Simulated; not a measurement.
CaHg:

```
Hg Ca
1.0
     3.75465    0.00000    0.00000
     0.00000    3.75465    0.00000
     0.00000    0.00000    3.75465
Hg Ca
1 1
Cartesian
  1.8773 1.8773 1.8773
  0.0000 0.0000 0.0000
```

The cell comes from a database or a generator and needn't be the stable form of this composition.

```yaml
Program: an electronic-structure code
Task: single point
Functional: PBE
Potentials_or_basis: all-electron LAPW, scalar-relativistic
Cutoff: 160 eV (chosen from the basis error)
Basis_error_allowed: 0.001 eV/atom
k_mesh: 7 × 7 × 7
Occupations: fermi-dirac, width 0.05 eV
Spin: no spin polarisation
```

On this cell: pressure 1.4 GPa; largest force zero by symmetry; band gap on the k mesh none (metal or under the smearing width).

The same run follows on a disturbed copy (atoms moved at random, drawn with an rms of 0.05 Å):

```xyz
2
Lattice="3.7547 0.0000 0.0000 0.0000 3.7547 0.0000 0.0000 0.0000 3.7547" Properties=species:S:1:pos:R:3 pbc="T T T"
Hg    1.8806    1.8605    1.8621
Ca    0.0037   -0.0071   -0.0033
```

Task: What changes?

Result: The energy (extrapolated to zero smearing) moves by +0.1 meV/atom; pressure 1.4 GPa; largest force 0.032 eV/Å; band gap on the k mesh none (metal or under the smearing width).

Forces on the atoms (eV/Å):
```
Hg   0.001  0.020  0.025
Ca  -0.001 -0.020 -0.025
```

Of two timed runs behind this (PBE single point; inputs of 2 atoms), the shorter took 9.9 s of wall time and the longer 1.7 min, on one thread of Arm Neoverse N1. Launch command: `dft run input.yaml --threads 1 --pin off --max-ram 3072MiB --backend cpu --events-out ev --progress --plain --runs-dir out`. The hosts were shared, so the times are rough. The program was a development build.
